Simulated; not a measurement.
# Li₃Sb: single run

input.yaml:

```yaml
crystal:
  lattice:
    - [4.75826, 0.0, 0.0]
    - [-2.37913, 4.120779, 0.0]
    - [0.0, 0.0, 8.410208]
  atoms:
    - { symbol: Sb, position: [0.3333, 0.6667, 0.25] }
    - { symbol: Sb, position: [0.6666, 0.3333, 0.75] }
    - { symbol: Li, position: [0.0, 0.0, 0.25] }
    - { symbol: Li, position: [0.0, 0.0, 0.75] }
    - { symbol: Li, position: [0.3333, 0.6667, 0.583] }
    - { symbol: Li, position: [0.6666, 0.3333, 0.083] }
    - { symbol: Li, position: [0.3333, 0.6667, 0.917] }
    - { symbol: Li, position: [0.6667, 0.3334, 0.417] }
  symmetry: { tolerance: 0.0003 }
kpoints:
  mp_grid: { grid: [5, 5, 2], shift: [0, 0, 0] }
magnetization:
  spin_polarized: false
scf:
  occupations: { method: methfessel_paxton, width: 2.0 }
  max_iter: 75
hamiltonian:
  pseudopotentials: { kind: paw }
  xc: pbe
basis:
  ecutwfc: 420
output:
  forces: true
  stress: true
  eigenvalues: true
```

Launch command:

```bash
dft run input.yaml --threads 1 --pin off --max-ram 2560MiB --backend cpu --events-out ev --progress --plain --runs-dir out
```

Origin of the cell: a database entry, scaled a little.

Output (shortened):

```
Warning: the atoms were moved onto the symmetric positions of the space group found under crystal.symmetry.tolerance 3.0e-4 (fractional; no operation is sought that the atoms, as they stand i […]
band count auto-derived: 45 (N_el = 48.0; filled up to band 24; 32 by the electrons, moments and atoms)
Pseudopotentials: kind: paw
Pseudopotential: Sb, paw, valence charge 15, recommended cutoff 420 eV (normal), Sb.paw
Pseudopotential: Li, paw, valence charge 3, recommended cutoff 420 eV (normal), Li.paw
Functional definition: PBE
  exchange = pbe_x(kappa = kappa, mu = beta*pi^2/3)
  correlation = pbe_c(beta = beta)
Crystal: 8 atoms, lattice volume = 164.905 Å³
Basis set: ecut = 420 eV, 3143 PW (Γ), exchange–correlation on 64×64×120 points (8 copies of the dense FFT grid, shifted against one another)
Bands: 45, of which v1, the nominal top of the filled ones, is band 24 counted from 1 (23 counted from 0)
Symmetry: 24 space group operations
[… 6 lines left out …]
Initial density: superposition of atomic densities (neutral atoms: chi_scale 0, normalization atom), corrected by the library's trained network
Functional: x = pbe(κ = 0.804, μ = 0.219515), c = pbe(β = 0.066725)
SCF iter   1: F=—  HF=-14201.449328 eV  Δρ=1.66e-3  dr2=1.29e-2
SCF iter   2: F=—  HF=-14201.448285 eV  S|Δr|=    0.00e0  Δρ=1.21e-3  dr2=7.51e-3
SCF iter   3: F=—  HF=-14201.447354 eV  S|Δr|=    0.00e0  Δρ=3.75e-4  dr2=5.99e-4
SCF iter   4: F=—  HF=-14201.447478 eV  S|Δr|=    0.00e0  Δρ=2.54e-4  dr2=2.18e-4
SCF iter   5: F=—  HF=-14201.447534 eV  S|Δr|=    0.00e0  Δρ=6.72e-5  dr2=2.13e-5
SCF iter   6: F=—  HF=-14201.447501 eV  S|Δr|=    0.00e0  Δρ=2.25e-5  dr2=1.01e-6
SCF iter   7: F=-14201.447501 eV  HF=-14201.447501 eV  S|Δr|=    0.00e0  Δρ=4.21e-6  dr2=4.19e-8
SCF 1 converged in 7 iterations: F = -14201.447501 eV  dr2 = 4.19e-8
SCF converged after 7 iterations
Stability not checked: this state was not tested for a lower state beside it, because cold or Methfessel-Paxton smearing, or corrected tetrahedra, fill the levels in a way that the test cannot read (fill_not_monotonic; […]
Free energy (F): -14201.447501 eV
Harris-Foulkes:  -14201.447501 eV  (|F-HF|=8.08e-9)
Internal energy: -14203.083301 eV  (E = F + TS)
E sigma→0 (E₀):  -14201.856451 eV
[… 22 lines left out …]
  atom   4  Li     0.000000     0.000000     0.000000
  atom   5  Li     0.000000    -0.000000     0.063603
  atom   6  Li     0.000000     0.000000     0.063603
  atom   7  Li     0.000000    -0.000000    -0.063603
  atom   8  Li    -0.000000     0.000000    -0.063603
  max |Σ_I F_I| component: 1.39e-17 eV/Å
--- Stress (GPa, compression-positive) ---
       -2.220135       0.000000       0.000000
       -0.000000      -2.220135       0.000000
        0.000000       0.000000      -1.217439
  P = ⅓ Tr σ = -1.8859 GPa (-18.859 kbar)
```

Question: What is wrong with this input?

Answer: It holds a smearing of electronvolts: `scf.occupations` typed as { method: methfessel_paxton, width: 2.0 }. The run converged. Its numbers aren't properties of the system.

Time: 4.4 s of wall time on 1 CPU thread(s) of a shared host, from the program's own first density.
